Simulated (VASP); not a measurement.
The system is Ac.

```
CELL_PARAMETERS angstrom
0.00000 2.65550 2.65550
2.65550 0.00000 2.65550
2.65550 2.65550 0.00000
ATOMIC_POSITIONS crystal
Ac 0.00000 0.00000 0.00000
```

* Program: VASP 6.6.1
* Task: relaxation of cell and atoms
* Functional: optPBE-vdW
* Potentials or basis: VASP PAW PBE potentials, release 64 (Ac)
* Cutoff: 600 eV
* k mesh: 9 × 9 × 9
* Occupations: gaussian, width 0.01 eV
* Spin: no spin polarisation

At the start: pressure 6.5 GPa; volume 37.45 Å³/atom.

Problem. Where does the relaxation end?

Solution. Over 3 steps the energy falls by 150.9 meV/atom and the volume is 45.55 Å³/atom (+21.6 %); space group Fm-3m (No. 225, to 0.05 Å).

Step by step:
```csv
step,energy change (eV),largest force (eV/Å),pressure (GPa),volume (Å³)
1,0.0000,0.0000,6.54,37.45
2,-0.1497,0.0000,-0.46,46.37
3,-0.1509,0.0000,0.02,45.55
```

Final structure:
```yaml
crystal:
  lattice:
    - [0.00000, 2.83454, 2.83454]
    - [2.83454, 0.00000, 2.83454]
    - [2.83454, 2.83454, 0.00000]
  atoms:
    - { symbol: Ac, position: [0.00000, 0.00000, 0.00000] }
```

Caveat: the volume moved by over 15 % at a fixed basis, so the end points are rough; the PAW data sets were made with another functional, which shifts forces and pressure a little; the volume moved by +22 % from the deposited cell, more than functionals usually miss.

Cost: the optPBE-vdW cell relaxation behind this took 4 min of wall time on one MPI rank of Intel Xeon Platinum 8375C (Ice Lake). The host was shared with other jobs, which can slow a run.
